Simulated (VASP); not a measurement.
Runs of VASP 6.6.1 on InTe. Symmetry: Fm-3m, No. 225, cubic system. The conventional cell has a = 6.160 Å, b = 6.160 Å, c = 6.160 Å, α = 90.00°, β = 90.00°, γ = 90.00°. Te (site symmetry m-3m) has 6 In at 3.08 Å as nearest neighbours. Around In (site symmetry m-3m) lie 6 Te at 3.08 Å. 

| task | level | cell | cutoff (eV) | smearing | gap on the mesh (eV) | pressure (GPa) | relaxed volume (Å³/atom) |
| --- | --- | --- | --- | --- | --- | --- | --- |
| relaxation of cell and atoms | vdW-DF | relaxed | 600 | fermi-dirac 0.05 eV | none | 0.0 | 33.59 |
| relaxation of cell and atoms | optPBE-vdW | relaxed | 600 | fermi-dirac 0.05 eV | none | 0.0 | (a) |
| relaxation of cell and atoms | rev-vdW-DF2 | relaxed | 600 | fermi-dirac 0.05 eV | none | 0.0 | (b) |
| relaxation of cell and atoms | optB88-vdW | relaxed | 600 | fermi-dirac 0.05 eV | none | 0.0 | 31.20 |
| relaxation of cell and atoms | vdW-DF-cx | relaxed | 600 | fermi-dirac 0.05 eV | none | 0.0 | 29.73 |
| relaxation of cell and atoms | optB86b-vdW | relaxed | 600 | fermi-dirac 0.05 eV | none | 0.0 | 30.36 |
| relaxation of cell and atoms | vdW-DF2 | relaxed | 600 | fermi-dirac 0.05 eV | none | 0.0 | 35.75 |
| relaxation of cell and atoms | BEEF-vdW | relaxed | 600 | fermi-dirac 0.05 eV | none | 0.0 | (c) |
| single point | PBE | as given | 520 | gaussian 0.013 eV | none | 3.0 | - |

Alike in all rows: potentials or basis VASP PAW PBE potentials, release 64 (Te, In_d); no spin polarisation; k mesh 8 × 8 × 8.

Problem. Estimate the missing entries.

Solution. (a) 31.88; (b) 30.50; (c) 32.46.

Caveats: the PAW data sets were made with another functional, which shifts forces and pressure a little (some runs); the volume moved by +15 % from the deposited cell, more than functionals usually miss (some runs); the volume moved by over 15 % at a fixed basis, so the end points are rough (some runs); the volume moved by +22 % from the deposited cell, more than functionals usually miss (some runs); the volume moved by +11 % from the deposited cell, more than functionals usually miss (some runs).

A k mesh can miss the band edges, and the runs leave out spin-orbit coupling on In, Te.

A gap of «none» marks a metal or a gap under the smearing width.

Cost: 9 timed runs behind this (inputs of 2 atoms) needed 12 s to 5 min of wall time each (median 3.4 min), on one MPI rank of AMD EPYC 9R45 (Zen 5). Of these: PBE single point, 12 s; optB86b-vdW cell relaxation, 2.3 min; optB88-vdW cell relaxation, 2.7 min; vdW-DF2 cell relaxation, 3.6 min; optPBE-vdW cell relaxation, 4.3 min; rev-vdW-DF2 cell relaxation, 5 min. Launch command: `mpirun -np 1 vasp_std > vasp.out`. This isn't a like-for-like benchmark. The hosts were shared with other jobs.
